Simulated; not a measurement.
Crystal: TaMoW.

```
W Ta Mo
1.0
     0.00000    2.28605    6.74685
     1.60195    0.00000    6.74685
     1.60195    2.28605    0.00000
W Ta Mo
1 1 1
Direct
  0.33609 0.33609 0.66391
  0.66631 0.66631 0.33369
  0.99760 0.99760 0.00240
```

The cell comes from a database or a generator and needn't be the stable form of this composition.

* Program: an electronic-structure code
* Task: single point
* Functional: PBE
* Potentials or basis: built-in PAW
* Cutoff: 420 eV (not typed: the program's choice for these potentials)
* k mesh: 10 × 10 × 10
* Occupations: fermi-dirac, width 0.05 eV
* Spin: no spin polarisation

On this cell: pressure 1.9 GPa; largest force 0.057 eV/Å; band gap on the k mesh none (metal or under the smearing width).

The same run follows on a disturbed copy (atoms moved at random, drawn with an rms of 0.05 Å):

```xyz
3
Lattice="0.0000 2.2861 6.7469 1.6019 0.0000 6.7469 1.6019 2.2861 0.0000" Properties=species:S:1:pos:R:3 pbc="T T T"
W     1.5771    2.2920    4.5314
Ta    1.5763    2.2726    8.9962
Mo    1.6208    2.2397   13.4424
```

**Question.** What changes?

**Answer.** The energy (extrapolated to zero smearing) moves by +6.1 meV/atom; pressure 2.2 GPa; largest force 0.544 eV/Å; band gap on the k mesh none (metal or under the smearing width).

Forces on the atoms (eV/Å):
```
W    0.145 -0.294 -0.128
Ta   0.126 -0.035 -0.210
Mo  -0.271  0.329  0.339
```

Stress tensor (GPa, compression positive):
```
 1.69  0.04 -0.19
 0.04  2.23  0.32
-0.19  0.32  2.61
```

Of two timed runs behind this (PBE single point; inputs of 3 atoms), the shorter took 8 s of wall time and the longer 23 s, on 2 threads of Arm Neoverse V2. Launch command: `dft run input.yaml --threads 2 --pin off --max-ram 5120MiB --backend cpu --events-out ev --progress --plain --runs-dir out`. The hosts were shared, and the program was a development build.
